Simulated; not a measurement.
ZrTi (P4/mmm); total moment held at 0.7 μB.

```
CELL_PARAMETERS angstrom
3.11193 0.00000 0.00000
0.00000 3.11193 0.00000
0.00000 0.00000 4.19777
ATOMIC_POSITIONS crystal
Zr 0.50000 0.50000 0.50000
Ti 0.00000 0.00000 0.00000
```

Geometry: a structure from the Materials Project; nothing is relaxed.

Settings: LDA, 12×12×9 k mesh, Fermi–Dirac smearing of 0.1 eV. PAW means the program on its default frozen-core files. Site moments are integrated in spheres about the atoms. Start moments (μB): Zr1 0.35, Ti2 0.35.

Iteration by iteration:

```
iteration  Harris–Foulkes energy less the last (meV)  density residual (eV)  M (μB)  ∫|m| (μB)
        1                                   -269.563                1.2e+00  0.7000     0.7000
        2                                    -77.969                2.4e-01  0.7000     0.7000
        3                                    -23.847                2.3e-01  0.7000     0.7000
        4                                     -0.087                1.6e-02  0.7000     0.7000
        5                                      0.208                9.9e-04  0.7000     0.7000
        6                                      0.032                1.4e-04  0.7000     0.7000
        7                                      0.004                2.5e-05  0.7000     0.7000
        8                                      0.001                9.7e-07  0.7000     0.7000
        9                                      0.000                4.3e-08  0.7000     0.7000
       10                                      0.000                2.2e-09  0.7000     0.7000
       11                                      0.000                1.1e-10  0.7000     0.7000
```

Site moments (μB): Zr1 0.14, Ti2 0.38. Cell moment 0.70 μB.

The PAW files were made with PBE; the program remakes their cores once for the run's functional and then keeps them frozen. The runs typed with the search for lower states off end where their start leads. None of this fixes the real material's magnetic order: only patterns that fit the cell were computed, at zero temperature, with a functional that can overstate moments.

The run behind this (2 atoms in its input) took 20 s of wall time on one thread of Intel Xeon Platinum 8259CL (Skylake/Cascade Lake), with a peak memory of 0.5 GiB. The command was `dft run input.yaml --threads 1 --pin off --max-ram 3072MiB --backend cpu --events-out ev --progress --plain --runs-dir out`. The host was shared with other jobs. The program was a development build.
